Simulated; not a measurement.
NbRh: the effect of target pressure

The system is NbRh.

```xyz
4
Lattice="4.5100 0.0000 0.0000 0.0000 2.8130 0.0000 0.0000 0.0000 4.8080" Properties=species:S:1:pos:R:3 pbc="T T T"
Rh    3.3825    1.4065    1.5770
Rh    1.1275    1.4065    3.2310
Nb    3.3825    0.0000    3.9329
Nb    1.1275    0.0000    0.8751
```

Alike in all runs:

* Program: an electronic-structure code
* Task: relaxation of cell and atoms
* Functional: PBE
* Potentials or basis: built-in PAW
* Cutoff: 420 eV (not typed: the program's choice for these potentials)
* k mesh: 5 × 7 × 5
* Occupations: fermi-dirac, width 0.05 eV
* Spin: no spin polarisation

Each run relaxes the cell or the atoms first.

```tsv
target pressure	target pressure	relaxed volume (Å³/atom)
2 GPa	2 GPa	15.82
5 GPa	5 GPa	15.62
10 GPa	10 GPa	?
20 GPa	20 GPa	14.76
30 GPa	30 GPa	14.31
```

What does the run with target pressure 10 GPa give?

Relaxed volume 15.31 Å³/atom.

Worked out: In Murnaghan's law V^(-B') rises as a straight line in P. The other rows fit best with B' = 4.2, V0 = 15.97 Å³/atom and B0 = 215 GPa, which gives 15.30 Å³/atom at 10 GPa, against the run's 15.31.

Caveats: the plane-wave basis is chosen anew once the cell has moved, so the energies of steps on either side of that aren't comparable.

Run times: 5 timed runs behind this (PBE cell relaxation; inputs of 4 atoms) took 12 to 17 s of wall time each (median 15 s), on 2 threads of Arm Neoverse V2. Launch command: `dft run input.yaml --threads 2 --pin off --max-ram 5632MiB --backend cpu --events-out ev --progress --plain --runs-dir out`. The hosts were shared, and the program was a development build.
